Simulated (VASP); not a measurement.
# CaF2 (Fluorite) (Fm-3m) in VASP: reference runs

Aim: a first look at CaF2 (Fluorite) with PBE, on the cell as given and on a disturbed one.

Everything below comes from runs of VASP 6.6.1. Logs are shortened: lines on timing, memory, paths and dates and some standing lists are left out, and cuts for length are marked.

## (1) The crystal as given

Symmetry: Fm-3m, No. 225, cubic system. The conventional cell has a = 5.462 Å, b = 5.462 Å, c = 5.462 Å, α = 90.00°, β = 90.00°, γ = 90.00°. Around Ca (site symmetry m-3m) lie 8 F at 2.37 Å. Around F (site symmetry -43m) lie 4 Ca at 2.37 Å.

## (2) Single point, PBE

The input, INCAR:

```
ALGO = Normal ; EDIFF = 1E-7
ENCUT = 520 ; GGA = PE
ISIF = 2 ; ISMEAR = -1
LASPH = True ; LCHARG = False
LREAL = False ; LWAVE = False
NBANDS = 19 ; NELM = 100
PREC = Accurate ; SIGMA = 0.05
```

The input, KPOINTS:

```
k-points
0
Gamma
  8 8 8
```

The input, POSCAR:

```
CaF2
1.0
    0.0000000000      2.7310000000      2.7310000000
    2.7310000000      0.0000000000      2.7310000000
    2.7310000000      2.7310000000      0.0000000000
Ca F
1 2
Direct
    0.0000000000      0.0000000000      0.0000000000
    0.7500000000      0.7500000000      0.7500000000
    0.2500000000      0.2500000000      0.2500000000
```

Potentials or basis: VASP PAW PBE potentials, release 64 (Ca_sv, F).

Launch:

```console
$ cat potpaw_PBE.64/Ca_sv/POTCAR potpaw_PBE.64/F/POTCAR > POTCAR
$ mpirun -np 1 vasp_std > vasp.out
```

OUTCAR:

```text
EDIFF = 1E-7
   ENCUT = 520
   GGA = PE
   ISIF = 2
   ISMEAR = -1
   LASPH = True
   LREAL = False
   NELM = 100
   PREC = Accurate

 ion  position               nearest neighbor table
   1  0.000  0.000  0.000-   2 2.37   2 2.37   2 2.37   2 2.37   3 2.37   3 2.37   3 2.37   3 2.37

   2  0.750  0.750  0.750-   1 2.37   1 2.37   1 2.37   1 2.37
   3  0.250  0.250  0.250-   1 2.37   1 2.37   1 2.37   1 2.37

  LATTYP: Found a face centered cubic cell.
 ALAT       =     5.4620000000

  Lattice vectors:

 A1 = (   0.0000000000,   2.7310000000,   2.7310000000)
 A2 = (   2.7310000000,   0.0000000000,   2.7310000000)
 A3 = (   2.7310000000,   2.7310000000,   0.0000000000)

Analysis of symmetry for initial positions (statically):
=====================================================================
 Subroutine PRICEL returns:
 Original cell was already a primitive cell.

 Routine SETGRP: Setting up the symmetry group for a
 face centered cubic supercell.

 Subroutine GETGRP returns: Found 48 space group operations
 (whereof 48 operations were pure point group operations)
 out of a pool of 48 trial point group operations.

The static configuration has the point symmetry O_h .

Analysis of symmetry for dynamics (positions and initial velocities):
=====================================================================
 Subroutine PRICEL returns:
 Original cell was already a primitive cell.

 Routine SETGRP: Setting up the symmetry group for a
 face centered cubic supercell.

 Subroutine GETGRP returns: Found 48 space group operations
 (whereof 48 operations were pure point group operations)
 out of a pool of 48 trial point group operations.

The dynamic configuration has the point symmetry O_h .

 Subroutine INISYM returns: Found 48 space group operations
 (whereof 48 operations are pure point group operations),
 and found     1 'primitive' translations

----------------------------------------------------------------------------------------

                                     Primitive cell

  volume of cell :      40.7376

  direct lattice vectors                    reciprocal lattice vectors
     0.000000000  2.731000000  2.731000000    -0.183083120  0.183083120  0.183083120
     2.731000000  0.000000000  2.731000000     0.183083120 -0.183083120  0.183083120
     2.731000000  2.731000000  0.000000000     0.183083120  0.183083120 -0.183083120

  length of vectors
     3.862217239  3.862217239  3.862217239     0.317109265  0.317109265  0.317109265

  position of ions in fractional coordinates (direct lattice)
     0.000000000  0.000000000  0.000000000
     0.750000000  0.750000000  0.750000000
     0.250000000  0.250000000  0.250000000

  ion indices of the primitive-cell ions
   primitive index   ion index
                 1           1
                 2           2
                 3           3

----------------------------------------------------------------------------------------

 KPOINTS: k-points

Automatic generation of k-mesh.
 Grid dimensions read from file:
 generate k-points for:    8    8    8

 Generating k-lattice:

  Cartesian coordinates                     Fractional coordinates (reciprocal lattice)
    -0.022885390  0.022885390  0.022885390     0.125000000  0.000000000  0.000000000
     0.022885390 -0.022885390  0.022885390     0.000000000  0.125000000  0.000000000
     0.022885390  0.022885390 -0.022885390     0.000000000  0.000000000  0.125000000

  Length of vectors
     0.039638658  0.039638658  0.039638658

  Shift w.r.t. Gamma in fractional coordinates (k-lattice)
     0.000000000  0.000000000  0.000000000

 Subroutine IBZKPT returns following result:
 ===========================================

 Found     29 irreducible k-points:

 Following reciprocal coordinates:
            Coordinates               Weight
  0.000000  0.000000  0.000000      1.000000
  0.125000  0.000000  0.000000      8.000000
  0.250000  0.000000  0.000000      8.000000
  0.375000  0.000000  0.000000      8.000000
  0.500000  0.000000  0.000000      4.000000
  0.125000  0.125000  0.000000      6.000000
[... 21 lines left out ...]
 -0.375000  0.500000  0.125000     12.000000
 -0.250000  0.500000  0.250000      6.000000
   k-points           NKPTS =     29   k-points in BZ     NKDIM =     29   number of bands    NBANDS=     19
   number of dos      NEDOS =    301   number of ions     NIONS =      3
   total plane-waves  NPLWV =  27000
   dimension x,y,z NGX =    30 NGY =   30 NGZ =   30
   dimension x,y,z NGXF=    60 NGYF=   60 NGZF=   60
   ions per type =               1   2
   NGX,Y,Z   is equivalent  to a cutoff of  12.91, 12.91, 12.91 a.u.
   NGXF,Y,Z  is equivalent  to a cutoff of  25.83, 25.83, 25.83 a.u.
 SYSTEM =  unknown system
   PREC   = accura    normal or accurate (medium, high low for compatibility)
   ISTART =      0    job   : 0-new  1-cont  2-samecut
   ICHARG =      2    charge: 1-file 2-atom 10-const
   ISPIN  =      1    spin polarized calculation?
   LNONCOLLINEAR =      F non collinear calculations
   LSORBIT =      F    spin-orbit coupling
   LASPH  =      T    aspherical Exc in radial PAW
   ENCUT  =  520.0 eV  38.22 Ry    6.18 a.u.   7.18  7.18  7.18*2*pi/ulx,y,z
   NELM   =    100;   NELMIN=  2; NELMDL= -5     # of ELM steps
   EDIFF  = 0.1E-06   stopping-criterion for ELM
   LREAL  =      F    real-space projection
   EDIFFG = 0.1E-05   stopping-criterion for IOM
   NSW    =      0    number of steps for IOM
   IBRION =     -1    ionic relax: 0-MD 1-quasi-New 2-CG
   NFREE  =      0    steps in history (QN), initial steepest desc. (CG)
   ISIF   =      2    stress and relaxation
   ISYM   =      2    0-nonsym 1-usesym 2-fastsym
   POTIM  = 0.5000    time-step for ionic-motion
   TEBEG  =    0.0;   TEEND  =   0.0 temperature during run
   PSTRESS=    0.0 pullay stress
   NELECT =      24.0000    total number of electrons
   NUPDOWN=      -1.0000    fix difference up-down
   EMIN   =  10.00;   EMAX   =-10.00  energy-range for DOS
   EFERMI =   0.00;   METHOD = LEGACY
   ISMEAR =    -1;   SIGMA  =   0.05  broadening in eV -4-tet -1-fermi 0-gaus
   EFERMI_NEDOS =   21; number of points for ismear=-14 and -15
   IALGO  =     38    algorithm
   IMIX   =      4    mixing-type and parameters
     AMIX     =   0.40;   BMIX     =  1.00
     AMIX_MAG =   1.60;   BMIX_MAG =  1.00
  volume/ion in A,a.u.               =      13.58        91.64
  Fermi-wavevector in a.u.,A,eV,Ry     =   1.372398  2.593457 25.626266  1.883477
  Thomas-Fermi vector in A             =   2.498009
   LORBIT       =      0    0 simple, 1 ext, 2 COOP (PROOUT), +10 PAW based schemes
   GGA     = PE    functional components
   LHFCALC =     F    Hartree Fock is set to
   AEXX    =    0.0000 exact exchange contribution
   IVDW    =     0    specifies the selected vdW correction
   LEPSILON=     F    determine dielectric tensor
   LRPA    =     F    only Hartree local field effects (RPA)
 non-spin polarized calculation
  energy-cutoff  :      520.00
  volume of cell :       40.74
 maximum number of plane-waves:      1121
 NGX is ok and might be reduce to    30
   NGX = 15   NGY = 15   NGZ = 15

 number of electron      23.9999987 magnetization

 Free energy of the ion-electron system (eV)
  ---------------------------------------------------
  ext. energy  EPLUGINS =         0.00000000
  ---------------------------------------------------
  free energy    TOTEN  =       -17.32901428 eV

  energy without entropy =      -17.32901428  energy(sigma->0) =      -17.32901428

 E-fermi :   0.1763     XC(G=0):  -9.6314

 val. band max:       -0.9676817759   @ k =   0.5000   0.5000   0.0000
 cond. band min:       6.3101595888   @ k =   0.0000   0.0000   0.0000
 fundamental gap:      7.2778413648
 Fermi energy:         0.1763095476

 k-point     1 :       0.0000    0.0000    0.0000
  band No.  band energies     occupation
      1     -36.9941      2.00000
      2     -20.9017      2.00000
      3     -20.1310      2.00000
      4     -17.9332      2.00000
      5     -17.9332      2.00000
      6     -17.9332      2.00000
[... 11 lines left out ...]
     18      10.2581      0.00000
     19      15.9782      0.00000

 k-point     2 :       0.1250    0.0000    0.0000
  band No.  band energies     occupation
      1     -36.9892      2.00000
      2     -20.9420      2.00000
      3     -20.1703      2.00000
      4     -17.9394      2.00000
      5     -17.9394      2.00000
      6     -17.8648      2.00000
[... 11 lines left out ...]
     18      10.2182      0.00000
     19      15.2620      0.00000

 k-point     3 :       0.2500    0.0000    0.0000
  band No.  band energies     occupation
      1     -36.9774      2.00000
      2     -21.0084      2.00000
      3     -20.2977      2.00000
      4     -17.9542      2.00000
      5     -17.9542      2.00000
      6     -17.6925      2.00000
[... 11 lines left out ...]
     18      10.1219      0.00000
     19      13.9825      0.00000

 k-point     4 :       0.3750    0.0000    0.0000
  band No.  band energies     occupation
      1     -36.9656      2.00000
      2     -21.0328      2.00000
      3     -20.4682      2.00000
      4     -17.9688      2.00000
      5     -17.9688      2.00000
      6     -17.5145      2.00000
[... 517 lines left out ...]
     18      12.1444      0.00000
     19      14.1850      0.00000

 k-point    28 :      -0.3750    0.5000    0.1250
  band No.  band energies     occupation
      1     -36.9496      2.00000
      2     -21.1377      2.00000
      3     -20.5822      2.00000
      4     -18.0384      2.00000
      5     -17.8919      2.00000
      6     -17.3561      2.00000
[... 11 lines left out ...]
     18      13.1272      0.00000
     19      13.6689      0.00000

 k-point    29 :      -0.2500    0.5000    0.2500
  band No.  band energies     occupation
      1     -36.9496      2.00000
      2     -20.8844      2.00000
      3     -20.8844      2.00000
      4     -18.0396      2.00000
      5     -17.5983      2.00000
      6     -17.5983      2.00000
[... 11 lines left out ...]
     18      13.4641      0.00000
     19      14.6807      0.00000

------------------------ aborting loop because EDIFF is reached ----------------------------------------

  FORCE on cell =-STRESS in cart. coord.  units (eV):
  Direction    XX          YY          ZZ          XY          YZ          ZX
  --------------------------------------------------------------------------------------
  -------------------------------------------------------------------------------------
  Total        0.6296512      0.6296512      0.6296512      0.0000000      0.0000000      0.0000000
  in kB       24.7636974     24.7636974     24.7636974      0.0000000      0.0000000      0.0000000
  external PRESSURE =      24.7636974 kB  Pullay stress =       0.0000000 kB

 VOLUME and BASIS-vectors are now :
 -----------------------------------------------------------------------------
  energy-cutoff  :      520.00
  volume of cell :       40.74
      direct lattice vectors                 reciprocal lattice vectors
     0.000000000  2.731000000  2.731000000    -0.183083120  0.183083120  0.183083120
     2.731000000  0.000000000  2.731000000     0.183083120 -0.183083120  0.183083120
     2.731000000  2.731000000  0.000000000     0.183083120  0.183083120 -0.183083120

 POSITION                                       TOTAL-FORCE (eV/Angst)
 -----------------------------------------------------------------------------------
      0.00000      0.00000      0.00000        -0.000000     -0.000000      0.000000
      4.09650      4.09650      4.09650         0.000000     -0.000000      0.000000
      1.36550      1.36550      1.36550         0.000000      0.000000     -0.000000
 -----------------------------------------------------------------------------------
    total drift:                                0.000000     -0.000000      0.000000

  FREE ENERGIE OF THE ION-ELECTRON SYSTEM (eV)
  ---------------------------------------------------
  free  energy   TOTEN  =       -17.3290142800 eV

  energy  without entropy=      -17.3290142800  energy(sigma->0) =      -17.32901428
```

It took 24 s on 1 thread of Intel Xeon Platinum 8488C (Sapphire Rapids), shared host; peak memory 0.18 GiB.

Results:

| Item | Value |
| --- | --- |
| Free energy | -17.3290 eV |
| Pressure | 2.5 GPa |
| Band gap on the k mesh | 7.28 eV, indirect (least direct gap 7.53 eV) |

## (3) Single point, PBE (atoms moved at random, drawn with an rms of 0.05 Å)

The input, INCAR:

```
ALGO = Normal ; EDIFF = 1E-7
ENCUT = 520 ; GGA = PE
ISIF = 2 ; ISMEAR = -1
LASPH = T ; LCHARG = F
LREAL = F ; LWAVE = F
NBANDS = 19 ; NELM = 80
PREC = Accurate ; SIGMA = 0.05
```

KPOINTS is that of step 2.

The input, POSCAR:

```
CaF2
1.0
    0.0000000000      2.7310000000      2.7310000000
    2.7310000000      0.0000000000      2.7310000000
    2.7310000000      2.7310000000      0.0000000000
Ca F
1 2
Direct
    0.0183600000     -0.0073850000     -0.0106090000
    0.7429940000      0.7543250000      0.7580690000
    0.2524690000      0.2397480000      0.2418440000
```

Potentials or basis: VASP PAW PBE potentials, release 64 (Ca_sv, F).

Launch:

```console
$ cat potpaw_PBE.64/Ca_sv/POTCAR potpaw_PBE.64/F/POTCAR > POTCAR
$ mpirun -np 1 vasp_std > vasp.out
```

OUTCAR:

```text
EDIFF = 1E-7
   ENCUT = 520
   GGA = PE
   ISIF = 2
   ISMEAR = -1
   LASPH = T
   LREAL = F
   NELM = 80
   PREC = Accurate

 ion  position               nearest neighbor table
   1  0.018  0.993  0.989-   2 2.29   3 2.31   2 2.35   3 2.36   3 2.37   2 2.40   3 2.42   2 2.43

   2  0.743  0.754  0.758-   1 2.29   1 2.35   1 2.40   1 2.43
   3  0.252  0.240  0.242-   1 2.31   1 2.36   1 2.37   1 2.42

  LATTYP: Found a face centered cubic cell.
 ALAT       =     5.4620000000

  Lattice vectors:

 A1 = (   0.0000000000,   2.7310000000,   2.7310000000)
 A2 = (   2.7310000000,   0.0000000000,   2.7310000000)
 A3 = (   2.7310000000,   2.7310000000,   0.0000000000)

Analysis of symmetry for initial positions (statically):
=====================================================================
 Subroutine PRICEL returns:
 Original cell was already a primitive cell.

 Routine SETGRP: Setting up the symmetry group for a
 face centered cubic supercell.

 Subroutine GETGRP returns: Found  1 space group operations
 (whereof  1 operations were pure point group operations)
[... 189 lines left out ...]
  free energy    TOTEN  =       -17.30443200 eV

  energy without entropy =      -17.30443200  energy(sigma->0) =      -17.30443200

 E-fermi :   0.1487     XC(G=0):  -9.6292

 val. band max:       -0.9555312361   @ k =   0.0000   0.5000   0.5000
 cond. band min:       6.2954078143   @ k =   0.0000   0.0000   0.0000
 fundamental gap:      7.2509390504
 Fermi energy:         0.1487181051

 k-point     1 :       0.0000    0.0000    0.0000
  band No.  band energies     occupation
      1     -36.9852      2.00000
      2     -20.9096      2.00000
      3     -20.1342      2.00000
      4     -17.9307      2.00000
      5     -17.9219      2.00000
      6     -17.9195      2.00000
[... 857 lines left out ...]
      6     -17.5014      2.00000
[... 11 lines left out ...]
     18      10.3441      0.00000
     19      13.5165      0.00000

 [... further k-points ...]

------------------------ aborting loop because EDIFF is reached ----------------------------------------

  FORCE on cell =-STRESS in cart. coord.  units (eV):
  Direction    XX          YY          ZZ          XY          YZ          ZX
  --------------------------------------------------------------------------------------
  -------------------------------------------------------------------------------------
  Total        0.7407779      0.7001321      0.6917073      0.0144202      0.2619196      0.0143239
  in kB       29.1342287     27.5356584     27.2043199      0.5671347     10.3010979      0.5633468
  external PRESSURE =      27.9580690 kB  Pullay stress =       0.0000000 kB

 VOLUME and BASIS-vectors are now :
 -----------------------------------------------------------------------------
  energy-cutoff  :      520.00
  volume of cell :       40.74
      direct lattice vectors                 reciprocal lattice vectors
     0.000000000  2.731000000  2.731000000    -0.183083120  0.183083120  0.183083120
     2.731000000  0.000000000  2.731000000     0.183083120 -0.183083120  0.183083120
     2.731000000  2.731000000  0.000000000     0.183083120  0.183083120 -0.183083120

 POSITION                                       TOTAL-FORCE (eV/Angst)
 -----------------------------------------------------------------------------------
      5.41286      2.75217      2.76097         0.177661     -0.161817     -0.223753
      4.13035      4.09940      4.08918        -0.409051      0.029808      0.069340
      1.31523      1.34997      1.34424         0.231390      0.132009      0.154413
 -----------------------------------------------------------------------------------
    total drift:                                0.000036     -0.000222      0.000240

  FREE ENERGIE OF THE ION-ELECTRON SYSTEM (eV)
  ---------------------------------------------------
  free  energy   TOTEN  =       -17.3044319974 eV

  energy  without entropy=      -17.3044319974  energy(sigma->0) =      -17.30443200
```

stdout:

```text
POSCAR found type information on POSCAR CaF
 POSCAR found :  2 types and       3 ions
 scaLAPACK will be used
 LDA part: xc-table for (Slater+PW92), standard interpolation
 POSCAR, INCAR and KPOINTS ok, starting setup
 FFT: planning ... GRIDC
 FFT: planning ... GRID_SOFT
 FFT: planning ... GRID
 WAVECAR not read
 entering main loop
```

It took 3.4 min on 1 thread of Intel Xeon Platinum 8488C (Sapphire Rapids), shared host; peak memory 0.31 GiB.

What came out:

```yaml
Free_energy: -17.3044 eV
Pressure: 2.8 GPa
Largest_force: 0.416 eV/Å
Band_gap_on_the_k_mesh: 7.25 eV, indirect (least direct gap 7.51 eV)
```

Forces on the atoms (eV/Å):
```
Ca   0.178 -0.162 -0.224
F   -0.409  0.030  0.069
F    0.231  0.132  0.154
```

Levels at points of the mesh, in eV from the valence-band top:
```
           k point  band 9  band 10  band 11  band 12  band 13  band 14  band 15  band 16
(0.00, 0.00, 0.00)   -2.07    -0.29    -0.26    -0.26     7.25     9.16     9.17    11.10
(0.50, 0.00, 0.00)   -1.28    -1.24    -0.93    -0.80     9.30     9.45     9.62    10.77
(0.00, 0.50, 0.00)   -1.27    -1.25    -0.87    -0.73     9.31     9.44     9.78    10.73
(0.00, 0.00, 0.50)   -1.28    -1.25    -0.86    -0.73     9.32     9.44     9.77    10.75
(0.50, 0.50, 0.50)   -1.33    -1.20    -0.96    -0.87     9.31     9.43     9.63    10.70
(0.50, 0.50, 0.00)   -1.65    -0.40    -0.36    -0.01     8.12     9.51    10.07    10.84
(0.00, 0.50, 0.50)   -1.64    -0.45    -0.32     0.00     8.09     9.53    10.07    10.74
(0.50, 0.00, 0.50)   -1.65    -0.40    -0.37    -0.01     8.12     9.50    10.07    10.83
```

A k mesh can miss the band edges.
